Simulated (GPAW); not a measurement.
Here is a GPAW 26.7.0 calculation.

Contents of run.py:

```python
from ase import Atoms
from ase.eos import EquationOfState
from ase.io import Trajectory
from ase.units import GPa
from gpaw import GPAW, PW

atoms = Atoms(['Ga'],
              cell=[[-1.3843987196, 1.3843987196, 2.3112238365],
                    [1.3843987196, -1.3843987196, 2.3112238365],
                    [1.3843987196, 1.3843987196, -2.3112238365]],
              scaled_positions=[[0.0, 0.0, 0.0]],
              pbc=True)

traj = Trajectory('eos.traj', 'w')
volumes, energies = [], []
for x in [0.94, 0.96, 0.98, 1.0, 1.02, 1.04, 1.06]:
    a = atoms.copy()
    a.set_cell(atoms.cell * x**(1 / 3), scale_atoms=True)
    calc = GPAW(mode=PW(600),
                xc='MGGA_X_R2SCAN+MGGA_C_R2SCAN',
                kpts={'size': (13, 13, 13), 'gamma': True},
                occupations={'name': 'fermi-dirac', 'width': 0.05},
                nbands=7,
                convergence={'density': 1e-05, 'energy': 1e-05},
                maxiter=150,
                txt=f'eos-{x:.2f}.txt')
    a.calc = calc
    energies.append(a.get_potential_energy(force_consistent=True))
    volumes.append(a.get_volume())
    p = -a.get_stress()[:3].mean() / GPa
    calc.write(f'eos-{x:.2f}.gpw')
    traj.write(a)
    print(f'{x:.2f} {volumes[-1]:10.4f} A^3 {energies[-1]:14.6f} eV {p:9.3f} GPa', flush=True)

v0, e0, B = EquationOfState(volumes, energies, eos='birchmurnaghan').fit()
print(f'V0 = {v0:.4f} A^3, E0 = {e0:.6f} eV, B0 = {B / GPa:.2f} GPa')
```

Potentials or basis: GPAW PAW data sets (gpaw-data 1.2.1), pw.

Run with:

```sh
$ OMP_NUM_THREADS=1 python run.py
```

Task: Estimate the equilibrium volume.

Result: 17.76 Å³/atom (rough: see the caveat).

Task: Estimate the bulk modulus at fixed shape and positions.

Result: 65 GPa (rough).

Energy against volume, from the lowest point:
```tsv
volume (Å³/atom)	energy (meV/atom)
16.655	15.90
17.010	7.03
17.364	1.86
17.718	0.00
18.073	1.08
18.427	4.77
18.781	10.74
```

Caveat: the cell was scaled at fixed shape and fractional positions, which overstates the stiffness of a crystal with free parameters, most of all of layers and chains; the PAW data sets were made with another functional, which shifts forces and pressure a little.

The r2SCAN equation of state behind this took 8.5 min of wall time on one thread of Arm Neoverse V2. The host was shared, so the time is rough.
